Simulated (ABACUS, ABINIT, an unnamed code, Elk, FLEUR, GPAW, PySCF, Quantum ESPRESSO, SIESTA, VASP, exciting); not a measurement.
**PbS: 12 runs at one level of theory**

```
CELL_PARAMETERS angstrom
0.00000 2.96575 2.96575
2.96575 0.00000 2.96575
2.96575 2.96575 0.00000
ATOMIC_POSITIONS crystal
Pb 0.00000 0.00000 0.00000
S 0.50000 0.50000 0.50000
```

Alike in all runs: functional PBE; k mesh 8 × 8 × 8; occupations fermi-dirac, width 0.05 eV; no spin polarisation; no spin-orbit coupling. Pressure is positive in compression and, in plane waves, holds the error of the finite cutoff, which the unnamed code's Pulay term estimates and takes out.

| program and potentials | plane-wave cutoff (eV) | notes | band gap (eV) | pressure (GPa) |
| --- | --- | --- | --- | --- |
| SIESTA, files PseudoDojo sr-pbe-0.4.1-standard, DZP (energy shift 0.003 Ry; two zetas on semicore shells) | - | atomic basis; 10 valence electrons an atom on average | 0.41 | 3.02 |
| FLEUR, all-electron, FLAPW | - | - | 0.36 | - |
| Quantum ESPRESSO, SSSP 1.3 efficiency PBE | 748 | 10 valence electrons an atom on average | 0.37 | 2.16 |
| VASP, PBE PAW files Pb_d, S, 520 eV | 520 | 10 valence electrons an atom on average | 0.36 | 2.15 |
| ABACUS, PseudoDojo NC SR 0.4.1 PBE standard, plane waves | 857 | 10 valence electrons an atom on average | 0.37 | 2.22 |
| ABINIT, JTH PAW PBE v2.0 | 599 | 10 valence electrons an atom on average | 0.36 | 2.28 |
| Elk, all-electron APW+lo, large basis | - | - | 0.36 | - |
| unnamed code, unnamed-code PAW (earlier soft set) | 420 | 10 valence electrons an atom on average; Pulay term of +0.02 GPa included | 0.37 | 2.23 |
| PySCF, DZVP-MOLOPT-SR/GTH-PBE (potentials made for PBE) | - | atomic basis; 5 valence electrons an atom on average | 0.36 | - |
| GPAW, GPAW PAW data sets (gpaw-data 1.2.1) | 600 | 10 valence electrons an atom on average | 0.31 | 1.99 |
| unnamed code, all-electron LAPW, scalar-relativistic | - | - | 0.36 | 2.23 |
| exciting, all-electron LAPW+lo, shipped species files, valence relativity iora* | - | - | 0.36 | - |

The band gap spans 0.31 (GPAW, GPAW PAW data sets (gpaw-data 1.2.1)) to 0.41 eV (SIESTA, files PseudoDojo sr-pbe-0.4.1-standard, DZP (energy shift 0.003 Ry; two zetas on semicore shells)), with all-electron results at 0.36. The pressure spans 1.99 (GPAW, GPAW PAW data sets (gpaw-data 1.2.1)) to 3.02 GPa (SIESTA, files PseudoDojo sr-pbe-0.4.1-standard, DZP (energy shift 0.003 Ry; two zetas on semicore shells)), with all-electron results at 2.23. Spin-orbit coupling, left out here, moves the band edges of heavy atoms. Rows in atomic bases carry the error of their basis and grid, which can be large.

The functional is the same throughout but for its coding, so the spread measures potentials, basis and numerics; runs on potential files found faulty are left out.

Timing (inputs of 2 atoms): PBE single point in the unnamed code (2 runs), 1.5 to 8.6 s each on one thread. Each time covers all that its run computed. The hosts were shared, and the unnamed code was a development build. The version of Quantum ESPRESSO was 7.5.
